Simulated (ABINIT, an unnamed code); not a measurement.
This is a calculation of Sn3Se for the unnamed code. Atoms were shifted at random by some hundredths of an Å from the given cell, which wasn't relaxed again for these runs. The cell comes from a database or a generator and needn't be the stable form of this composition.

File input.yaml:

```yaml
crystal:
  lattice:
    - [0.0, 3.733138, 3.733138]
    - [3.733138, 0.0, 3.733138]
    - [3.733138, 3.733138, 0.0]
  atoms:
    - { symbol: Sn, position: [0.503501, 0.492083, 0.507544] }
    - { symbol: Sn, position: [0.752009, 0.747048, 0.751639] }
    - { symbol: Sn, position: [0.251116, 0.246678, 0.249937] }
    - { symbol: Se, position: [-0.005623, -0.000737, -0.00147] }
kpoints:
  mp_grid: { grid: [6, 6, 6] }
scf:
  occupations: { method: fermi_dirac, width: 0.05 }
hamiltonian:
  xc: pbesol
  pseudopotentials: { kind: all_electron, lapw: { basis_error: 0.001 } }
output:
  forces: true
  stress: true
  eigenvalues: true
  populations: true
```

Potentials or basis: all-electron LAPW, scalar-relativistic.

Launch:

```bash
$ dft run input.yaml --threads 2 --pin off --max-ram 8192MiB --backend cpu --events-out ev --progress --plain --runs-dir out
```

**Question.** Translate it to ABINIT 10.8.3 (patched build). Potentials or basis there: PseudoDojo NC SR PBEsol v0.4.1 standard, cutoff 1170 eV.

**Answer.** As run (cutoffs and basis follow the program's own potentials, and thresholds, step limits or extra output files can differ):

The input run.abi:

```
# Pseudopotentials
pp_dirpath "./"
pseudos "Sn.upf, Se.upf"

# Structure
acell 3*1.0 Angstrom
rprim
     0.0000000000     3.7331380000     3.7331380000
     3.7331380000     0.0000000000     3.7331380000
     3.7331380000     3.7331380000     0.0000000000
ntypat 2
znucl 50 34
natom 4
typat 1 1 1 2
xcart
     7.0519770365     7.1325265553     7.0234552547
    10.5726499073    10.6076478196    10.5752601124
     3.5034243533     3.5347327054     3.5117417366
    -0.0155695208    -0.0500383374    -0.0448673095
chkprim 0
chksymtnons 0
tolsym 1.0e-6

# Plane-wave basis
ecut 43.0

# k points
kptopt 1
ngkpt 6 6 6
nshiftk 1
shiftk 0.0 0.0 0.0

# Exchange and correlation
ixc -116133

# Bands and occupations
nband 35
occopt 3
tsmear 0.00183747

# SCF cycle
nstep 100
tolvrs 1.0e-10

# Output
iomode 3
prtwf 0
prtden 0
prteig 0
prtebands 0
```

Potentials or basis: PseudoDojo NC SR PBEsol v0.4.1 standard.

Launch:

```bash
$ abinit run.abi > log 2>&1
```

Both were run:

|  | unnamed code | ABINIT |
| --- | --- | --- |
| Pressure | -3.2 GPa | -3.1 GPa |
| Largest force | 0.135 eV/Å | 0.136 eV/Å |

Where the unnamed code's input types no cutoff or centring, it takes its own default and a Γ-centred mesh.

Pressure is positive in compression.

Wall time with 4 atoms in the input: PBEsol single point in the unnamed code, 59 s on 2 threads of Intel Xeon 6975P-C (Granite Rapids). Time covers all that its run computed. The hosts were shared with other jobs. The unnamed code was a development build.
